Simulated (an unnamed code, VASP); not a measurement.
# Si24O49 (start site: O_i (6-fold void)) in two plane-wave programs, part 2 of 2

One calculation is typed for both programs; each brings its own data sets. How far apart do they land? The cell is taken from a series of runs on this material, whose earlier steps may have relaxed, scaled, displaced or heated it; both programs get it as it stands.

VASP 6.6.1 and the unnamed code.

So far: The structure; the unnamed code: single point, PBE0.

### 3. VASP: single point, PBE0

Level of this step: PBE0; plane waves and PAW (Si, O) (VASP).

The same cell, functional and mesh now go to VASP, with its own data sets.

Lines of VASP's logs that name or quote its potential files are left out.

The run reads the wave functions of an earlier VASP run, which isn't shown here.

Contents of INCAR:

```
SYSTEM = Si24O49
PREC = Accurate
ENCUT = 520
EDIFF = 1E-06
NELM = 100
ISMEAR = 0
SIGMA = 0.01
LREAL = Auto
ALGO = Normal
LHFCALC = .TRUE.
AEXX = 0.25
GGA = PE
LASPH = .TRUE.
NBANDS = 246
PRECFOCK = Fast
LORBIT = 11
LWAVE = .FALSE.
LCHARG = .FALSE.
ISIF = 2
```

Contents of POSCAR:

```
Si24O49
1.0
    9.8964740142      0.0000000000      0.0000000000
   -4.9482370071      8.5705979042      0.0000000000
    0.0000000000      0.0000000000     10.8824821690
Si O
24 49
Direct
    0.0039398269      0.2336531797      0.1650713059
    0.2664048887      0.2626254041      0.9972370677
    0.2299123225      0.9968166004      0.3247913677
    0.0049043513      0.2336105855      0.6610238128
    0.2450791074      0.2532451991      0.4779129644
    0.2358347055      0.9989017028      0.8299783813
    0.9958271209      0.7280706539      0.1613511929
    0.2612421287      0.7598448482      0.9955559365
    0.2316296636      0.5044872584      0.3272476853
    0.9984374921      0.7326782372      0.6650019472
    0.2609025985      0.7675799130      0.4957540398
    0.2400198683      0.4993236936      0.8293617831
    0.5013458304      0.2324243269      0.1617559454
    0.7716094944      0.2657842556      0.9987812112
    0.7377644400      0.9978618644      0.3312681270
    0.5209389977      0.2384554813      0.6869592916
    0.7648329892      0.2597790183      0.4996360207
    0.7396044981      0.0037098627      0.8285473254
    0.4992755431      0.7373301138      0.1630607112
    0.7624839164      0.7634782562      0.9974859947
    0.7342325843      0.4940926259      0.3310900236
    0.4999913464      0.7420318201      0.6619733161
    0.7606484867      0.7583207088      0.4965631002
    0.7522846515      0.5013897238      0.8453410415
    0.0727921812      0.3730117039      0.2646640933
    0.2782112347      0.4214100738      0.4332928919
    0.1386058013      0.2081644905      0.1059607911
    0.1819413011      0.1228717123      0.3717048438
    0.4270013727      0.2899205754      0.0563942292
    0.3680281865      0.0729514604      0.2239289021
    0.0833158262      0.3667813529      0.7646393514
    0.2956350761      0.4225914529      0.9345741802
    0.1334498279      0.2008753639      0.5966597025
    0.2059615816      0.1289631099      0.8927418730
    0.4802845259      0.3568990802      0.6093888910
    0.3702991106      0.0768556977      0.7259383974
    0.0735126699      0.8593834620      0.2655624837
    0.2839162884      0.9273019542      0.4368971709
    0.1268583177      0.6998929327      0.0987551057
    0.2065012714      0.6383459153      0.3879236976
    0.4223447270      0.7926496149      0.0581507424
    0.3679110667      0.5777912016      0.2254115168
    0.0763398539      0.8689903335      0.7668564835
    0.2901158731      0.9201990917      0.9341945099
    0.1291044706      0.7043562141      0.6016752619
    0.2061226845      0.6270708034      0.8913180025
    0.4213829487      0.7961505255      0.5570100786
    0.3733136552      0.5825736784      0.7266773423
    0.5764614408      0.3648906370      0.2660148675
    0.7896343734      0.4178731091      0.4369930639
    0.6338158177      0.2046060127      0.0999131929
    0.7060057709      0.1258227961      0.3958448690
    0.9275899926      0.2815959534      0.0561193437
    0.8730520243      0.0755691401      0.2288519074
    0.5950771741      0.3460413747      0.8056434064
    0.8215177243      0.4400595022      0.9520873963
    0.6392337755      0.2040278752      0.6104347143
    0.7159839816      0.1401638728      0.8877635873
    0.9283800619      0.2900764106      0.5563178924
    0.8744488774      0.0748873474      0.7249344830
    0.5775362710      0.8703087703      0.2672094832
    0.7943465530      0.9192476265      0.4334141630
    0.6291473046      0.7065609085      0.1013788881
    0.7040141748      0.6247641342      0.3925285978
    0.9218319549      0.7905957970      0.0592490316
    0.8665133065      0.5695100238      0.2257226999
    0.5783172625      0.8772845475      0.7650119585
    0.7891915719      0.9221794056      0.9343314090
    0.6290046403      0.7106230082      0.6002689505
    0.7099968251      0.6287812517      0.8948201735
    0.9183679432      0.7841686458      0.5604324516
    0.8715554501      0.5729465948      0.7311781533
    0.4124049358      0.2607803057      0.5026412392
```

Contents of KPOINTS:

```
Automatic mesh
0
Gamma
1 1 1
0 0 0
```

PAW data sets: Si and O (PBE family, release 64).

On the command line:

```sh
export OMP_NUM_THREADS=4
mpirun -np 1 vasp_gam
```

Numbers of over 12 decimals in the logs are rounded to 6 here.

Output:

```text
[banner, memory and clock lines left out]
running    1 mpi-ranks, on    1 nodes
[...]
Offloading initialized ...    1 GPUs detected
[...]
LDA part: xc-table for (Slater+PW92), standard interpolation
 found WAVECAR, reading the header
 POSCAR, INCAR and KPOINTS ok, starting setup
[...]
reading WAVECAR
 the WAVECAR file was read successfully
 initial charge from wavefunction
 entering main loop
       N       E                     dE             d eps       ncg     rms          rms(c)
DAV:   1    -0.744673007524E+03   -0.74467E+03   -0.10990E+01   560   0.860E+00    0.158E+01
DAV:   2    -0.744801907098E+03   -0.12890E+00   -0.50428E-01   568   0.149E+00    0.115E+01
DAV:   3    -0.744767201633E+03    0.34705E-01   -0.37722E-02   584   0.396E-01    0.697E+00
DAV:   4    -0.744758898723E+03    0.83029E-02   -0.15310E-02   568   0.227E-01    0.399E+00
[...]
DAV:   9    -0.744755653928E+03    0.15778E-04   -0.14015E-05   576   0.103E-02    0.236E-01
DAV:  10    -0.744755651729E+03    0.21992E-05   -0.49237E-06   528   0.620E-03    0.134E-01
DAV:  11    -0.744755652531E+03   -0.80208E-06   -0.17027E-06   376   0.410E-03
   1 F= -.74475565E+03 E0= -.74475565E+03  d E =-.487000E-72
```

Parts of OUTCAR (step 3):

```text
  Total        5.1741672      2.7593161      8.4943918      2.0054741      3.6839059      5.3984297
  in kB        8.9811400      4.7895251     14.7442708      3.4810324      6.3943961      9.3704072
  external PRESSURE =       9.5049786 kB  Pullay stress =       0.0000000 kB

 POSITION                                       TOTAL-FORCE (eV/Angst)
 -----------------------------------------------------------------------------------
     -1.11718      2.00255      1.79639         0.007908     -0.017977     -0.002055
      1.33694      2.25086     10.85241         0.011117      0.015781     -0.001518
     -2.65716      8.54331      3.53454        -0.009476     -0.009456     -0.006039
     -1.10742      2.00218      7.19358         0.008158     -0.009890      0.015468
      1.17230      2.17046      5.20088        -0.033207     -0.000080     -0.001682
     -2.60887      8.56118      9.03222        -0.024223      0.001026     -0.001450
      6.25251      6.24000      1.75590         0.009396     -0.015444      0.000085
     -1.17452      6.51232     10.83412         0.005498      0.012545     -0.001604
     -0.20401      4.32376      3.56127        -0.017446      0.008812      0.000718
      6.25555      6.27949      7.23687         0.001521     -0.012472     -0.000774
     -1.21615      6.57862      5.39503         0.009607      0.011990      0.004325
     -0.09542      4.27950      9.02551        -0.012128     -0.005613      0.001816
      3.81147      1.99202      1.76031         0.007999     -0.011042     -0.000287
      6.32105      2.27793     10.86922         0.016688      0.003249      0.006178
[...]
-----------------------------------------------------------------------------------
    total drift:                                0.002294     -0.014222     -0.140620

  FREE ENERGIE OF THE ION-ELECTRON SYSTEM (eV)
  ---------------------------------------------------
  free  energy   TOTEN  =      -744.7556525309 eV

  energy  without entropy=     -744.7556525309  energy(sigma->0) =     -744.75565253

[... 3 further parts left out ...]
[key lines of the parts left out:]
E-fermi :   0.1355
```

The run ends at a pressure of 0.95 GPa, with forces up to 0.29 eV/Å.

### 4. Differences

Known differences besides the potentials themselves: exact exchange at q = 0 is treated differently, which shows on coarse meshes; VASP keeps PBE cores, the unnamed code makes them for the functional; fixed occupations in the unnamed code, narrow Gaussian smearing in VASP; the cutoff is 420 eV in the unnamed code and 520 eV in VASP (PREC = Accurate, projectors in real space); VASP takes a coarser grid for exact exchange (PRECFOCK = Fast). Total energies have different zeros and are not compared.

The two programs side by side:

| quantity | unnamed code | VASP | difference |
| --- | --- | --- | --- |
| gap on the k mesh (eV) | 7.790 | 7.833 | -0.043 |

Forces on 7 of the 73 atoms, those with the largest forces and the largest differences (eV/Å; atoms numbered as in POSCAR):

| atom | unnamed code x, y, z | VASP x, y, z |
| --- | --- | --- |
| Si5 | -0.006, -0.001, -0.002 | -0.033, 0.000, -0.002 |
| Si16 | 0.000, -0.002, 0.004 | 0.036, -0.060, 0.042 |
| O32 | -0.003, -0.005, -0.003 | -0.019, -0.019, -0.015 |
| O35 | 0.004, -0.007, 0.002 | 0.043, 0.185, 0.224 |
| O48 | -0.004, 0.007, 0.001 | -0.017, 0.023, 0.012 |
| O69 | -0.001, 0.007, -0.004 | -0.007, 0.023, -0.019 |
| O73 | -0.004, 0.007, 0.007 | -0.033, -0.151, -0.241 |

The forces differ by 31 meV/Å r.m.s., where the r.m.s. force is 0.004 eV/Å in the unnamed code and 0.031 eV/Å in VASP: the atoms lie near their places of rest in the unnamed code, so a percentage would say little (all taken over all components). A gap on the mesh is an upper bound, since the band edges may lie between its points.

### 5. Results

```
r.m.s. force difference (single point, PBE0)         : 31 meV/Å
difference in gap on the k mesh (single point, PBE0) : -0.043 eV
```

The r.m.s. force difference is 31 meV/Å (single point, PBE0), beyond the 12 meV/Å picked in this series as the mark of a large difference. What causes the difference of the single point, PBE0 pair stays open here. Such differences can come from data sets, numerical settings and the points named under the comparisons, not from the functional's error against experiment.

[Lines on the potential files, build, host, timing and source positions are cut from VASP's logs without a mark.]

[Logs are printed without paths, hosts, clocks, repeated set-up lines and the standing remarks that a program may print on its own settings, such as how far it seeks lower states.]

[Hosts, paths, dates, database ids (printed as entryN), source tags and the programs' standing remarks are cut or masked in the printed files.]

[VASP runs that did not converge can be left out without a line of their own.]
